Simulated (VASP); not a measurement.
# Ta (P-1) in VASP: equation of state, part 2 of 2

VASP 6.6.1. Earlier steps stand in the parts before.

### 3 Equation of state, PBE, 17.29 Å³/atom (atom 1 moved 0.75 Å; volume scaled by 0.96)

INCAR reads:

```
PREC = Accurate ; ENCUT = 520
EDIFF = 1E-7 ; ISMEAR = -1
SIGMA = 0.05 ; LREAL = False
LASPH = True ; NELM = 100
ALGO = Normal ; ISIF = 2
LWAVE = False ; LCHARG = False
GGA = PE ; NBANDS = 18
```

KPOINTS reads:

```
Automatic mesh
0
Gamma
  10 10 6
```

POSCAR reads:

```
Ta
1.0
   -1.6289626696      1.6289626696      1.6289626696
    1.6289626696     -1.6289626696      1.6289626696
    3.2579253393      3.2579253393      0.0000000000
Ta
2
Direct
    0.0816489800      0.9304872000      0.9732469900
    0.4183510200      0.5695128000      0.5267530100
```

Potentials or basis: VASP PAW PBE potentials, release 64 (Ta_pv).

The run is started by

```sh
$ cat potpaw_PBE.64/Ta_pv/POTCAR > POTCAR
$ mpirun -np 1 vasp_std > vasp.out
```

OUTCAR:

```text
PREC = Accurate
   ENCUT = 520
   EDIFF = 1E-7
   ISMEAR = -1
   LREAL = False
   LASPH = True
   NELM = 100
   ISIF = 2
   GGA = PE

 Found    304 irreducible k-points:

 Following reciprocal coordinates:
            Coordinates               Weight
  0.000000  0.000000  0.000000      1.000000
  0.100000  0.000000  0.000000      2.000000
  0.000000  0.100000  0.000000      2.000000
  0.200000  0.000000  0.000000      2.000000
  0.000000  0.200000  0.000000      2.000000
  0.300000  0.000000  0.000000      2.000000
   k-points           NKPTS =    304   k-points in BZ     NKDIM =    304   number of bands    NBANDS=     18
   number of dos      NEDOS =    301   number of ions     NIONS =      2
   total plane-waves  NPLWV =  20736
   dimension x,y,z NGX =    24 NGY =   24 NGZ =   36
   dimension x,y,z NGXF=    48 NGYF=   48 NGZF=   72
   ions per type =               2
   NGX,Y,Z   is equivalent  to a cutoff of  14.14, 14.14, 12.99 a.u.
   NGXF,Y,Z  is equivalent  to a cutoff of  28.28, 28.28, 25.98 a.u.
 SYSTEM =  unknown system
   PREC   = accura    normal or accurate (medium, high low for compatibility)
   ISTART =      0    job   : 0-new  1-cont  2-samecut
   ICHARG =      2    charge: 1-file 2-atom 10-const
   ISPIN  =      1    spin polarized calculation?
   LNONCOLLINEAR =      F non collinear calculations
   LSORBIT =      F    spin-orbit coupling
[... 47 lines left out ...]
  ---------------------------------------------------
  free energy    TOTEN  =       -22.60360132 eV

  energy without entropy =      -22.58617506  energy(sigma->0) =      -22.59488819

 E-fermi :   6.2749     XC(G=0): -12.7762

 val. band max:        6.2711464059   @ k =  -0.2000   0.3000  -0.1667
 cond. band min:       6.2775788310   @ k =  -0.2000   0.1000   0.1667
 fundamental gap:      0.0064324252
 Fermi energy:         6.2748541782

 k-point     1 :       0.0000    0.0000    0.0000
  band No.  band energies     occupation
      1     -28.5532      2.00000
      2     -27.4013      2.00000
      3     -27.1994      2.00000
      4     -27.0877      2.00000
      5     -26.9649      2.00000
      6     -26.9007      2.00000
[... 103 lines left out ...]
      5     -27.0564      2.00000
      6     -26.9801      2.00000
[... 10 lines left out ...]
     17      13.0927      0.00000
     18      15.7464      0.00000

 [... further k-points ...]
[... 5 lines left out ...]
  --------------------------------------------------------------------------------------
  -------------------------------------------------------------------------------------
  Total        5.8418457      4.4009190      5.3766963      1.1571600     -0.1569784      0.1116813
  in kB      270.6682286    203.9062673    249.1166207     53.6142955     -7.2732242      5.1744890
  external PRESSURE =     241.2303722 kB  Pullay stress =       0.0000000 kB

 VOLUME and BASIS-vectors are now :
 -----------------------------------------------------------------------------
  energy-cutoff  :      520.00
  volume of cell :       34.58
      direct lattice vectors                 reciprocal lattice vectors
    -1.628962670  1.628962670  1.628962670    -0.153471902  0.153471902  0.306943805
     1.628962670 -1.628962670  1.628962670     0.153471902 -0.153471902  0.306943805
     3.257925339  3.257925339  0.000000000     0.153471902  0.153471902  0.000000000

 POSITION                                       TOTAL-FORCE (eV/Angst)
 -----------------------------------------------------------------------------------
      4.55349      1.78804      1.64873         3.165861      0.986226     -0.052252
      1.96236      1.46989      1.60919        -3.165861     -0.986226      0.052252
 -----------------------------------------------------------------------------------
    total drift:                               -0.000000      0.000000     -0.000000

  FREE ENERGIE OF THE ION-ELECTRON SYSTEM (eV)
  ---------------------------------------------------
  free  energy   TOTEN  =       -22.6036013152 eV

  energy  without entropy=      -22.5861750586  energy(sigma->0) =      -22.59488819
```

OSZICAR:

```text
N       E                     dE             d eps       ncg     rms          rms(c)
DAV:   1     0.167263513487E+03    0.16726E+03   -0.12001E+04 10944   0.127E+03
DAV:   2    -0.193132650871E+02   -0.18658E+03   -0.18339E+03 13460   0.359E+02
DAV:   3    -0.234141608404E+02   -0.41009E+01   -0.40506E+01 12798   0.500E+01
DAV:   4    -0.234435304821E+02   -0.29370E-01   -0.29332E-01 12448   0.439E+00
DAV:   5    -0.234437460764E+02   -0.21559E-03   -0.21559E-03 12278   0.355E-01    0.214E+01
DAV:   6    -0.228016107826E+02    0.64214E+00   -0.79287E-01 11330   0.769E+00    0.109E+01
DAV:   7    -0.226065034350E+02    0.19511E+00   -0.57048E-01 12326   0.644E+00    0.635E-01
DAV:   8    -0.226041900619E+02    0.23134E-02   -0.90801E-03 12260   0.839E-01    0.312E-01
DAV:   9    -0.226036117643E+02    0.57830E-03   -0.18744E-03 13318   0.389E-01    0.793E-02
DAV:  10    -0.226035987484E+02    0.13016E-04   -0.50173E-05 11980   0.649E-02    0.338E-02
DAV:  11    -0.226036021755E+02   -0.34271E-05   -0.94463E-06 13344   0.304E-02    0.517E-03
DAV:  12    -0.226036013971E+02    0.77836E-06   -0.92906E-07 12000   0.112E-02    0.285E-03
DAV:  13    -0.226036013152E+02    0.81860E-07   -0.12439E-07  6120   0.304E-03
   1 F= -.22603601E+02 E0= -.22594888E+02  d E =-.174263E-01
```

stdout:

```text
POSCAR found type information on POSCAR Ta
 POSCAR found :  1 types and       2 ions
 scaLAPACK will be used
 LDA part: xc-table for (Slater+PW92), standard interpolation
 POSCAR, INCAR and KPOINTS ok, starting setup
 FFT: planning ... GRIDC
 FFT: planning ... GRID_SOFT
 FFT: planning ... GRID
 WAVECAR not read
 entering main loop
```

Wall time 96 s (1 thread of AMD EPYC 9R45 (Zen 5), shared host); peak memory 0.24 GiB.

What came out:

| Property | Result |
| --- | --- |
| Free energy | -22.6036 eV |
| Pressure | 24.1 GPa |
| Largest force | 3.316 eV/Å |
| Band gap on the k mesh | none (metal or under the smearing width) |

Caveat: forces of over 1 eV/Å show positions far from the minimum, so gaps and moduli don't describe the material at rest.

### 4 Equation of state, PBE, 17.65 Å³/atom (atom 1 moved 0.75 Å; volume scaled by 0.98)

INCAR reads:

```
SYSTEM = Ta
PREC     = Accurate       ! precision mode
ENCUT    = 520            ! plane-wave cutoff, eV
EDIFF    = 1E-7           ! SCF threshold, eV
ISMEAR   = -1             ! smearing method
SIGMA    = 0.05           ! smearing width, eV
LREAL    = .FALSE.        ! projectors in reciprocal space
LASPH    = .TRUE.         ! aspherical terms in the spheres
NELM     = 60             ! most SCF steps
ALGO     = Normal         ! electronic algorithm
ISIF     = 2              ! what is computed and relaxed
LWAVE    = .FALSE.        ! write WAVECAR
LCHARG   = .FALSE.        ! write CHGCAR
GGA      = PE             ! functional
NBANDS   = 18             ! bands
```

KPOINTS reads:

```
regular mesh
0
G
  10 10 6
  0 0 0
```

POSCAR reads:

```
Ta
1.0
   -1.6401972500      1.6401972500      1.6401972500
    1.6401972500     -1.6401972500      1.6401972500
    3.2803944999      3.2803944999      0.0000000000
Ta
2
Direct
    0.0816489800      0.9304872000      0.9732469900
    0.4183510200      0.5695128000      0.5267530100
```

The run is started by

```sh
$ cat potpaw_PBE.64/Ta_pv/POTCAR > POTCAR
$ mpirun -np 1 vasp_std > vasp.out
```

Wall time 1.7 min (1 thread of AMD EPYC 9R45 (Zen 5), shared host); peak memory 0.24 GiB.

The run converged. Its results:

```
Free energy            : -22.7003 eV
Pressure               : 18.9 GPa
Largest force          : 3.067 eV/Å
Band gap on the k mesh : none (metal or under the smearing width)
```

Caveat: forces of over 1 eV/Å show positions far from the minimum, so gaps and moduli don't describe the material at rest.

### 5 Equation of state, PBE, 18.37 Å³/atom (atom 1 moved 0.75 Å; volume scaled by 1.02)

INCAR reads:

```
SYSTEM = Ta
PREC = Accurate ; ENCUT = 520
EDIFF = 1E-7 ; ISMEAR = -1
SIGMA = 0.05 ; LREAL = .FALSE.
LASPH = .TRUE. ; NELM = 100
ALGO = Normal ; ISIF = 2
LWAVE = .FALSE. ; LCHARG = .FALSE.
GGA = PE ; NBANDS = 18
```

KPOINTS is that of step 4.

POSCAR reads:

```
Ta
1.0
   -1.6622159478      1.6622159478      1.6622159478
    1.6622159478     -1.6622159478      1.6622159478
    3.3244318957      3.3244318957      0.0000000000
Ta
2
Direct
    0.0816489800      0.9304872000      0.9732469900
    0.4183510200      0.5695128000      0.5267530100
```

The run is started by

```sh
$ cat potpaw_PBE.64/Ta_pv/POTCAR > POTCAR
$ mpirun -np 1 vasp_std > vasp.out
```

It took 1.7 min on 1 thread of AMD EPYC 9R45 (Zen 5), shared host; peak memory 0.25 GiB.

It converged, with:

```
Free energy            : -22.8274 eV
Pressure               : 9.6 GPa
Largest force          : 2.615 eV/Å
Band gap on the k mesh : none (metal or under the smearing width)
```

Caveat: forces of over 1 eV/Å show positions far from the minimum, so gaps and moduli don't describe the material at rest.

### 6 Equation of state, PBE, 18.73 Å³/atom (atom 1 moved 0.75 Å; volume scaled by 1.04)

INCAR reads:

```
SYSTEM = Ta
ALGO = Normal
EDIFF = 1E-7
ENCUT = 520
GGA = PE
ISIF = 2
ISMEAR = -1
LASPH = .TRUE.
LCHARG = .FALSE.
LREAL = .FALSE.
LWAVE = .FALSE.
NBANDS = 18
NELM = 60
PREC = Accurate
SIGMA = 0.05
```

KPOINTS reads:

```
k-points
0
G
  10 10 6
  0 0 0
```

POSCAR reads:

```
Ta
1.0
   -1.6730098603      1.6730098603      1.6730098603
    1.6730098603     -1.6730098603      1.6730098603
    3.3460197207      3.3460197207      0.0000000000
Ta
2
Direct
    0.0816489800      0.9304872000      0.9732469900
    0.4183510200      0.5695128000      0.5267530100
```

Potentials or basis: VASP PAW PBE potentials, release 64 (Ta_pv).

The run is started by

```sh
$ cat potpaw_PBE.64/Ta_pv/POTCAR > POTCAR
$ mpirun -np 1 vasp_std > vasp.out
```

Wall time 1.8 min (1 thread of AMD EPYC 9R45 (Zen 5), shared host); peak memory 0.25 GiB.

The run converged. Its results:

```yaml
Free_energy: -22.8616 eV
Pressure: 5.6 GPa
Largest_force: 2.410 eV/Å
Band_gap_on_the_k_mesh: none (metal or under the smearing width)
```

Caveat: forces of over 1 eV/Å show positions far from the minimum, so gaps and moduli don't describe the material at rest.

### 7 Equation of state, PBE, 19.09 Å³/atom (atom 1 moved 0.75 Å; volume scaled by 1.06)

INCAR reads:

```
ALGO     = Normal         # electronic algorithm
EDIFF    = 1E-7           # SCF threshold, eV
ENCUT    = 520            # plane-wave cutoff, eV
GGA      = PE             # functional
ISIF     = 2              # what is computed and relaxed
ISMEAR   = -1             # smearing method
LASPH    = T              # aspherical terms in the spheres
LCHARG   = F              # write CHGCAR
LREAL    = F              # projectors in reciprocal space
LWAVE    = F              # write WAVECAR
NBANDS   = 18             # bands
NELM     = 80             # most SCF steps
PREC     = Accurate       # precision mode
SIGMA    = 0.05           # smearing width, eV
```

KPOINTS reads:

```
k-points
0
Gamma
  10 10 6
```

POSCAR reads:

```
Ta
1.0
   -1.6836662614      1.6836662614      1.6836662614
    1.6836662614     -1.6836662614      1.6836662614
    3.3673325228      3.3673325228      0.0000000000
Ta
2
Direct
    0.0816489800      0.9304872000      0.9732469900
    0.4183510200      0.5695128000      0.5267530100
```

The run is started by

```sh
$ cat potpaw_PBE.64/Ta_pv/POTCAR > POTCAR
$ mpirun -np 1 vasp_std > vasp.out
```

Run time: 89 s. Hardware: 1 thread of AMD EPYC 9R45 (Zen 5), shared host; peak memory 0.26 GiB.

The run converged. Its results:

| Item | Value |
| --- | --- |
| Free energy | -22.8784 eV |
| Pressure | 1.9 GPa |
| Largest force | 2.217 eV/Å |
| Band gap on the k mesh | none (metal or under the smearing width) |

Caveat: forces of over 1 eV/Å show positions far from the minimum, so gaps and moduli don't describe the material at rest.

### 8 Equation of state, PBE

Potentials or basis: VASP PAW PBE potentials, release 64 (Ta_pv).

This step only gathers the single runs of the series.

Results:

```yaml
Equilibrium_volume: "19.29 Å³/atom (rough: see the caveat)"
Bulk_modulus_at_fixed_shape_and_positions: 181 GPa (rough)
```

Energy against volume, from the lowest point:
```tsv
volume (Å³/atom)	energy (meV/atom)
16.930	198.13
17.290	137.40
17.650	89.08
18.010	52.09
18.371	25.49
18.731	8.40
19.091	0.00
```

Caveat: the minimum lies near or beyond the end of the volumes run; the cell was scaled at fixed shape and fractional positions, which overstates the stiffness of a crystal with free parameters, most of all of layers and chains.
